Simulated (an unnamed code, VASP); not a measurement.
# SnS (Herzenbergite): VASP beside the unnamed code

INCAR

```
PREC = Accurate
ENCUT = 520
EDIFF = 1E-7
ISMEAR = -1
SIGMA = 0.05
LREAL = F
LASPH = T
NELM = 60
ALGO = Normal
ISIF = 2
LWAVE = F
LCHARG = F
GGA = PE
NBANDS = 28
```

The input KPOINTS:

```
Automatic mesh
0
Gamma
  7 7 7
```

POSCAR

```
SnS
1.0
    2.0740000000     -5.7400000000      0.0000000000
    2.0740000000      5.7400000000      0.0000000000
    0.0000000000      0.0000000000      4.1770000000
Sn S
2 2
Direct
    0.1282810000      0.8852540000      0.7494370000
    0.8740710000      0.1100710000      0.2550750000
    0.3538710000      0.6596600000      0.7492820000
    0.6523170000      0.3539760000      0.2514830000
```

File input.yaml:

```yaml
crystal:
  lattice:
    - [2.074, -5.74, 0.0]
    - [2.074, 5.74, 0.0]
    - [0.0, 0.0, 4.177]
  atoms:
    - { symbol: Sn, position: [0.128281, 0.885254, 0.749437] }
    - { symbol: Sn, position: [0.874071, 0.110071, 0.255075] }
    - { symbol: S, position: [0.353871, 0.65966, 0.749282] }
    - { symbol: S, position: [0.652317, 0.353976, 0.251483] }
hamiltonian:
  xc: pbe
  pseudopotentials: { kind: paw }
kpoints:
  mp_grid: { grid: [7, 7, 7] }
scf:
  occupations: { method: fermi_dirac, width: 0.05 }
output:
  forces: true
  stress: true
  eigenvalues: true
```

Change from the starting cell: atoms moved at random, drawn with an rms of 0.05 Å.

Alike in both runs: task single point; functional PBE; k mesh 7 × 7 × 7; occupations fermi-dirac, width 0.05 eV; no spin polarisation.

|  | VASP | unnamed code |
| --- | --- | --- |
| version | VASP 6.6.1 | unnamed code |
| potentials or method | VASP PAW PBE potentials, release 64 (Sn_d, S) | unnamed-code PAW |
| plane-wave cutoff (eV) | 520 | 420 |
| valence electrons in the cell | 40 | 40 |

VASP gave:

* gap on the k mesh at the Fermi level (eV): 0.83
* least direct gap on the mesh (eV): 0.97
* pressure (GPa): -1.4
* largest component of the traceless stress (GPa): 1.02
* rms of the force components (eV/Å): 0.192

Q: What did the unnamed code give for the same quantities?

A: gap on the k mesh at the Fermi level (eV): 0.85; least direct gap on the mesh (eV): 0.97; pressure (GPa): -1.3; largest component of the traceless stress (GPa): 1.05; rms of the force components (eV/Å): 0.192.

Atom by atom the forces differ by 0.001 eV/Å (rms over components). With one functional, cell and mesh, what is left measures potentials, basis and numerics.

Caveats: spin-orbit coupling is left out, which moves the levels of the heavy elements; the cell was measured hot, at 905 K; an odd mesh through Γ misses points on the zone boundary, where band edges often lie (VASP); odd divisions of the mesh miss points on the zone boundary, where band edges often lie, so the gap on the mesh can be too wide (unnamed code).

How long it took:

- unnamed code: 24 s of wall time on 1 thread of an Intel Xeon at 2.3 GHz, started by `dft run input.yaml --threads 1 --pin off --max-ram 3584MiB --backend cpu --events-out ev --progress --plain --runs-dir out`.

Each run was timed once on a host shared with other jobs, which can slow it. A run may also have computed things that aren't shown. The unnamed code was a development build.
